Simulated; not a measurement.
KPdN: convergence with smearing width

Crystal: KPdN.

```
CELL_PARAMETERS angstrom
3.76301 0.00000 0.00000
0.00000 9.09220 0.00000
-0.00674 0.00000 3.77543
ATOMIC_POSITIONS crystal
Pd 0.49765 0.50089 0.49922
Pd 0.49895 0.99842 0.50758
K 0.00132 0.74698 0.99848
K 0.00680 0.25073 0.00298
N 0.99332 0.50374 0.49349
N 0.50682 0.00251 0.98564
```

The cell comes from a database or a generator and needn't be the stable form of this composition.

The cell isn't the ideal one: atoms moved at random, drawn with an rms of 0.05 Å.

```yaml
Program: an electronic-structure code
Task: convergence study
Functional: PBE
Potentials_or_basis: built-in PAW
Cutoff: "420 eV (not typed: the program's choice for these potentials)"
k_mesh: 5 × 2 × 5
Occupations: gaussian, width 0.3 eV
Spin: no spin polarisation
```

These are the settings of the first run; the series varies smearing width, with any setting tied to it.

Hardware: 2 threads of Arm Neoverse V2, on a shared host.

Question: The values tried are 0.3 eV, 0.2 eV, 0.15 eV, 0.1 eV, 0.05 eV, 0.025 eV, 0.01 eV, 0.005 eV, loosest first. From which on does the largest force stay within 0.005 eV/Å of the tightest run that finished?

Answer: From 0.01 eV on.

| smearing width | energy less the tightest run, at zero smearing (meV/atom) | largest force (eV/Å) | SCF cycles | CPU time (s) | peak memory (GiB) |
| --- | --- | --- | --- | --- | --- |
| 0.3 eV | -4.69 | 2.512 | 7 | 10 | 0.39 |
| 0.2 eV | -2.44 | 2.507 | 8 | 13 | 0.39 |
| 0.15 eV | -1.46 | 2.501 | 8 | 11 | 0.39 |
| 0.1 eV | -0.68 | 2.493 | 8 | 11 | 0.39 |
| 0.05 eV | -0.28 | 2.485 | 11 | 13 | 0.39 |
| 0.025 eV | -0.12 | 2.482 | 12 | 14 | 0.39 |
| 0.01 eV | -0.02 | 2.476 | 12 | 13 | 0.39 |
| 0.005 eV | 0.00 | 2.472 | 20 | 19 | 0.39 |

Against the tightest run, the energy stays within 1 meV/atom from 0.1 eV on. Narrower smearing needs a denser k mesh, so at a fixed mesh the narrowest width isn't the most accurate. The tightest run that finished is the yardstick and may itself not be fully converged.
